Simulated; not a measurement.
Sb: from pressures at one cell to lattice constants

```
CELL_PARAMETERS angstrom
3.36900 0.00000 0.00000
-1.68450 2.91764 0.00000
0.00000 0.00000 5.33000
ATOMIC_POSITIONS crystal
Sb 0.33333 0.66667 0.25000
Sb 0.66667 0.33333 0.75000
```

The cell is COD entry 1539203, as deposited and not checked against the literature; nothing was relaxed.

Spin–orbit coupling is left out, though it moves levels of the heavy atoms by tenths of an eV or more.

All-electron LAPW, scalar-relativistic.

The runs use a Γ-centred 12×12×7 k mesh, Fermi–Dirac smearing of 0.03 eV, basis error target 0.5 meV/atom, no spin polarisation.

With PBE, a Birch–Murnaghan fit over five volumes gives V0 = 27.40 Å³/atom, B0 = 61.9 GPa and B0′ = 3.93. At the listed cell (26.20 Å³/atom) the functionals give these pressures:

```json
{"functional": "PBE", "P (GPa)": "3.05"}
{"functional": "LDA", "P (GPa)": "-1.34"}
{"functional": "PBEsol", "P (GPa)": "-0.13"}
{"functional": "r²SCAN", "P (GPa)": "2.34"}
```

(1) Taking the stiffness at this cell, B = B0 + B0′P = 73.9 GPa, to hold for all functionals, estimate each one's zero-pressure volume for this shape.

(2) A second LDA run at V/V(cell) = 0.96 gives 1.62 GPa. Use both LDA points to improve its estimate.

(3) A second PBEsol run at V/V(cell) = 0.96 gives 2.90 GPa. Use both PBEsol points to improve its estimate.

(4) A second r²SCAN run at V/V(cell) = 1.04 gives -0.31 GPa. Use both r²SCAN points to improve its estimate.

Results:

(1) Murnaghan's form from the cell, V0 = V (1 − B0′P/B)^(−1/B0′), gives LDA 25.74, PBEsol 26.15, r²SCAN 27.10 Å³/atom, against 27.40 for PBE; in length, LDA -2.1 %, PBEsol -1.5 %, r²SCAN -0.4 % from PBE. Each functional's own stiffness differs, by 20 to 30 % at times, and the shifts of volume are uncertain by as much.

(2) The mean modulus over that step is −ΔP/Δln V = 72 GPa. A Murnaghan curve with the same B0′ through both points has B0 = 72 GPa and V0 = 25.69 Å³/atom, which replaces the first estimate of 25.74.

(3) The mean modulus over that step is −ΔP/Δln V = 74 GPa. A Murnaghan curve with the same B0′ through both points has B0 = 69 GPa and V0 = 26.15 Å³/atom, which confirms the first estimate of 26.15.

(4) The mean modulus over that step is −ΔP/Δln V = 68 GPa. A Murnaghan curve with the same B0′ through both points has B0 = 64 GPa and V0 = 27.11 Å³/atom, which confirms the first estimate of 27.10.

Cost: 11 timed runs behind this (inputs of 2 atoms) took 13 to 25 s of wall time each (median 16 s), on one thread (processor not recorded). The program was a development build.
